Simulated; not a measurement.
The cell comes from COD entry 1523806, which wasn't checked; take it as a given geometry. It is an old determination, and later ones may differ.

A run on ZnNi: DFT, PBE, all-electron LAPW, scalar-relativistic. The input:

```yaml
crystal:
  lattice:
    - [2.9083, 0.0, 0.0]
    - [0.0, 2.9083, 0.0]
    - [0.0, 0.0, 2.9083]
  atoms:
    - { symbol: Zn, position: [0.5, 0.5, 0.5] }
    - { symbol: Ni, position: [0.0, 0.0, 0.0], spin: 1.5 }
magnetization:
  spin_polarized: true
kpoints:
  mp_grid: { grid: [13, 13, 13] }
scf:
  occupations: { method: fermi_dirac, width: 0.05 }
hamiltonian:
  xc: pbe
  pseudopotentials:
    kind: all_electron
    lapw: { basis_error: 0.0005, muffin_tin_radii: { Zn: 1.41, Ni: 1.41 } }
output:
  forces: true
  stress: true
  eigenvalues: true
```

Q: Can this result be used?

A: No. The input was rejected before any iteration. The typed spheres overlap: twice 1.410 Å exceeds the shortest distance, 2.519 Å; smaller radii, or none typed, cure it. It says:
```
Error: `kind: all_electron` solves this crystal on LAPW (the input types lapw, or this build lists no dataset of some species for it), and no LAPW basis is found for it: the given muffin-tin radii of Ni and Zn, or the smallest supported ones, add up to 2.820 Å, and 2.519 Å are free between these atoms; give smaller radii, or leave one out; where each species has a listed dataset, leave lapw and dirac_shells out and run without spin–orbit coupling, or set another kind (and leave the keys of all_electron out)
```

Cost: the run behind this (2 atoms in its input) lasted 0.08 s of wall time on one thread (processor not recorded). The program was a development build.
